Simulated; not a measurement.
Crystal: Na2Te.

```
Te Na
1.0
     0.00000    3.65700    3.65700
     3.65700    0.00000    3.65700
     3.65700    3.65700    0.00000
Te Na
1 2
Cartesian
  0.0000 0.0000 0.0000
  5.4855 5.4855 5.4855
  1.8285 1.8285 1.8285
```

Base run:

* Program: an electronic-structure code
* Functional: PBEsol
* Potentials or basis: built-in PAW
* Cutoff: 420 eV
* Density cutoff: 1680 eV
* k mesh: 6 × 6 × 6
* Occupations: fixed
* Spin: no spin polarisation

Its results: band gap on the k mesh 1.95 eV, direct; pressure -0.5 GPa.

Q: The run is repeated on the same cell with these changes: functional from PBEsol to r2SCAN; cutoff from 420 eV to 500 eV; density cutoff from 1680 eV to 2000 eV; level from pbesol to r2scan. What comes out?

A: Band gap on the k mesh 2.63 eV, direct; pressure -0.3 GPa.

Caveats: spin-orbit coupling is left out, which moves the levels of the heavy elements; the PAW data sets come from PBE, with cores solved anew for the run's functional, which leaves a small shift of forces and pressure.

Not every run made on this cell is shown here.

Wall times with 3 atoms in the input: PBEsol band structure, 1.2 s; r2SCAN band structure, 2.5 s. They ran on 2 threads of AMD EPYC 7R13 (Zen 3). Each time covers all that its run computed. The hosts were shared, and the program was a development build.
